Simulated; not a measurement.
The system is EuNi2As2.

```
Eu As Ni
1.0
    -2.04372    2.04372    5.06339
     2.04372   -2.04372    5.06339
     2.04372    2.04372   -5.06339
Eu As Ni
1 2 2
Direct
  0.00000 0.00000 0.00000
  0.36460 0.36460 0.00000
  0.63540 0.63540 0.00000
  0.25000 0.75000 0.50000
  0.75000 0.25000 0.50000
```

The cell is a database's computed one.

```yaml
Program: an electronic-structure code
Task: relaxation of cell and atoms
Functional: revPBE
Potentials_or_basis: built-in PAW
Cutoff: "420 eV (not typed: the program's choice for these potentials)"
k_mesh: 9 × 9 × 9
Occupations: fermi-dirac, width 0.05 eV
Spin: collinear spin, ferromagnetic start
Starting_moments: "[7.0, 0.0, 0.0, 1.0, 1.0] μB"
```

At the start: volume 16.92 Å³/atom.

Problem. Where does the relaxation end?

Solution. It ends after 5 steps and the volume is 17.56 Å³/atom (+3.8 %); space group I4/mmm (No. 139, to 0.05 Å); moment 6.83 μB per cell.

Step by step:
| step | energy change (eV) | largest force (eV/Å) | volume (Å³) |
| --- | --- | --- | --- |
| 1 | 0.0000 | 0.3952 | 84.59 |
| 2 | -0.0385 | 0.2036 | 87.25 |
| 3 | -0.0433 | 0.0526 | 87.86 |
| 4 | -0.0436 | 0.0029 | 87.82 |
| 5 | -0.0447 | 0.0028 | 87.82 |

Final structure:
```
Eu As Ni
1.0
    -2.06926    2.06926    5.12763
     2.06926   -2.06926    5.12763
     2.06926    2.06926   -5.12763
Eu As Ni
1 2 2
Direct
  0.00000 0.00000 0.00000
  0.36589 0.36589 0.00000
  0.63411 0.63411 0.00000
  0.25000 0.75000 0.50000
  0.75000 0.25000 0.50000
```

Caveat: the plane-wave basis is chosen anew once the cell has moved, so the energies of steps on either side of that aren't comparable; without U or exact exchange the f levels are misplaced, which can close gaps and shift moments and volumes; the PAW data sets come from PBE, with cores solved anew for the run's functional, which leaves a small shift of forces and pressure.

Run time: the revPBE cell relaxation behind this (5 atoms in its input) took 59 s (wall time) on 2 threads of AMD EPYC 9R45 (Zen 5), with a peak memory of 0.87 GiB. Command: `dft run input.yaml --threads 2 --pin off --max-ram 5632MiB --backend cpu --events-out ev --progress --plain --runs-dir out`. The host was shared with other jobs. The program was a development build.
